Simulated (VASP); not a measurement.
**BaSn2: relaxation of cell and atoms with PBEsol**

The system is BaSn2.

```
Ba Sn
1.0
     4.65200    0.00000    0.00000
    -2.32600    4.02875    0.00000
     0.00000    0.00000    5.54600
Ba Sn
1 2
Direct
  0.00000 0.00000 0.50000
  0.66667 0.33333 0.89694
  0.33333 0.66667 0.10306
```

| Quantity | Value |
| --- | --- |
| Program | VASP 6.6.1 |
| Task | relaxation of cell and atoms |
| Functional | PBEsol |
| Potentials or basis | VASP PAW PBE potentials, release 64 (Ba_sv, Sn_d) |
| Cutoff | 600 eV |
| k mesh | 9 × 9 × 6 |
| Occupations | gaussian, width 0.03 eV |
| Spin | no spin polarisation |
| Further INCAR settings | ALGO = Normal; EDIFF = 1e-06; IBRION = 2; EDIFFG = -0.01; NSW = 90; ISIF = 3 |

* Relaxed volume: 34.59 Å³/atom
* Relaxed cell: a = 4.684 Å, b = 4.684 Å, c = 5.462 Å, α = 90.00°, β = 90.00°, γ = 120.00°
* Space group after relaxing (to 0.05 Å): P-3m1 (No. 164)
* Energy gained by relaxing: 1.1 meV/atom
* Ionic steps: 6
* Pressure after relaxing: 0.0 GPa
* Largest force after relaxing: 0.007 eV/Å
* Band gap on the k mesh: none (metal or under the smearing width)

Forces on the atoms (eV/Å):
```
Ba   0.000  0.000  0.000
Sn   0.000  0.000 -0.007
Sn   0.000  0.000  0.007
```

Step by step:
```tsv
step	energy change (eV)	largest force (eV/Å)	pressure (GPa)	volume (Å³)
1	0.0000	0.0193	0.06	103.94
2	-0.0019	0.0123	-0.02	104.13
3	-0.0029	0.0052	-0.16	104.34
4	-0.0029	0.0031	-0.20	104.41
5	-0.0034	0.0069	0.06	103.64
6	-0.0034	0.0072	0.01	103.77
```

Final structure:
```xyz
3
Lattice="4.6838 0.0000 0.0000 -2.3419 4.0563 0.0000 0.0000 0.0000 5.4619" Properties=species:S:1:pos:R:3 pbc="T T T"
Ba    0.0000    0.0000    2.7310
Sn    2.3419    1.3521    4.8962
Sn    0.0000    2.7042    0.5658
```

Levels at points of the mesh, in eV from the Fermi level:
```csv
k point,band 17,band 18,band 19,band 20,band 21,band 22
"(0.00, 0.00, 0.00)",-1.42,-1.42,-1.42,0.22,2.07,2.07
"(0.00, 0.00, 0.50)",-0.81,-0.81,-0.60,0.31,0.31,1.37
```

Run time: 6.7 min on 1 thread of Intel(R) Xeon(R) Platinum 8488C (Sapphire Rapids), on a shared host, peak memory 0.41 GiB.

Caveat: the PAW data sets were made with another functional, which shifts forces and pressure a little. The run has no spin-orbit coupling, so splittings on Ba are missing.
